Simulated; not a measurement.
Runs of the program on MgS. Symmetry: F-43m, No. 216, cubic system. The conventional cell has a = 5.666 Å, b = 5.666 Å, c = 5.666 Å, α = 90.00°, β = 90.00°, γ = 90.00°. S (site symmetry -43m) is surrounded by 4 Mg at 2.45 Å. Around Mg (site symmetry -43m) lie 4 S at 2.45 Å. The cell comes from a database or a generator and needn't be the stable form of this composition.

```csv
task,level,cutoff (eV),gap on the mesh (eV),pressure (GPa),V0 of scaled cells (Å³/atom),B0 (GPa)
band structure,r2SCAN,208,4.13,-0.1,-,-
equation of state,LDA,-,-,-,(a),(b)
equation of state,r2SCAN,-,-,-,22.68,60
band structure,PBEsol,208,3.28,-0.5,-,-
equation of state,PBEsol,-,-,-,22.56,58
```

Alike in all rows: potentials or basis all-electron LAPW, scalar-relativistic; no spin polarisation; cell as given; k mesh 8 × 8 × 8; smearing fermi-dirac 0.05 eV; basis error allowed 0.001 eV/atom.

Fill in the values left out.

(a) 21.89; (b) 62.

Time and hardware: 5 timed runs behind this (inputs of 2 atoms) took 21 s to 2.2 min of wall time each (median 1.9 min), on one thread of Intel Xeon at 2.5 GHz (Skylake/Cascade Lake). The hosts were shared, so the times are rough. The program was a development build.
